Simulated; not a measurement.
**TlCl: from Born charge to LO–TO splitting and polaron coupling**

All numbers below come from DFT LDA, scalar-relativistic, plane waves, PAW. Cutoff 420 eV, 8×8×8 k-points (Γ-centred), fixed occupations. No spin polarisation. Phonons by linear response, acoustic sum rule imposed.

Equilibrium structure at this level:
```cif
data_structure
_symmetry_space_group_name_H-M 'Fm-3m'
_symmetry_Int_Tables_number 225
_cell_length_a 6.1969
_cell_length_b 6.1969
_cell_length_c 6.1969
_cell_angle_alpha 90.000
_cell_angle_beta 90.000
_cell_angle_gamma 90.000
_cell_volume 237.97
loop_
_atom_site_label
_atom_site_type_symbol
_atom_site_symmetry_multiplicity
_atom_site_Wyckoff_symbol
_atom_site_fract_x
_atom_site_fract_y
_atom_site_fract_z
_atom_site_occupancy
Tl1 Tl 4 a 0.00000 0.00000 0.00000 1
Cl1 Cl 4 b 0.50000 0.00000 0.00000 1
```

Spin–orbit coupling is left out, which matters for heavy elements.

Linear response gives ν_TO = 89.4 cm⁻¹, Born charges ±1.928 e (positive on Tl) and ε∞ = 5.167. The primitive cell holds 59.492 Å³, and the masses are 204.380 and 35.450 amu.

**Question.** Find ν_LO and the static dielectric constant.

**Answer.** The long-wave field adds a restoring force: ω_LO² − ω_TO² = Z*²e²/(ε_vac ε∞ μV). In these units ν_LO² − ν_TO² = 4.92064×10⁷ Z*²/(μ V ε∞) cm⁻², with μ = m₁m₂/(m₁ + m₂) = 30.210 amu: 19691 cm⁻². So ν_LO = √(89.4² + 19691) = 166.4 cm⁻¹, and the run gives 166.4. Lyddane–Sachs–Teller then gives ε0 = ε∞ (ν_LO/ν_TO)² = 17.91, against 17.91 in the run (it forms both from the same three quantities, so the match checks the arithmetic only). Between ν_TO and ν_LO the dielectric function is negative and an undamped crystal reflects fully: a reststrahlen band from 60.1 to 111.9 μm.

**Question.** What do the Clausius–Mossotti polarisability and the Szigeti charge come to?

**Answer.** With the Lorentz local field, α = (3V/4π)(ε∞ − 1)/(ε∞ + 2) = 8.26 Å³ for the pair, and e_S = 3Z*/(ε∞ + 2) = 0.81 e. The Born charge includes the electrons' response to the dipole's own local field, and e_S takes that enhancement out. The Lorentz field assumes point-like polarisable ions, a poor picture once ε∞ is this large, since the electron clouds then overlap or are shared, so both numbers are formal here.

**Question.** How strongly does a slow electron couple to the LO mode?

**Answer.** For one isotropic parabolic band, Fröhlich's constant is α_F = (1/ε∞ − 1/ε0) √(m* Ry/ħω_LO), with Ry = 13.606 eV, ħω_LO = 20.6 meV and m* in free-electron masses: α_F = 0.1377 × 25.68 × √m* = 3.54 √m*. The band mass isn't part of this run; for m* = 0.1, 0.3 and 1 it gives 1.12, 1.94, 3.54. In weak coupling the polaron lies α_F ħω_LO below the band edge (40 meV at m* = 0.3) with a mass m*(1 + α_F/6); past α_F of about 5 or 6 that expansion fails. A semilocal functional's ε∞ tends to be too large, which taken alone lowers α_F.

This rock-salt form isn't the usual stable structure of the compound.

The LDA phonon run behind this needed 74 s (wall time) on one thread (processor not recorded). The program was a development build.
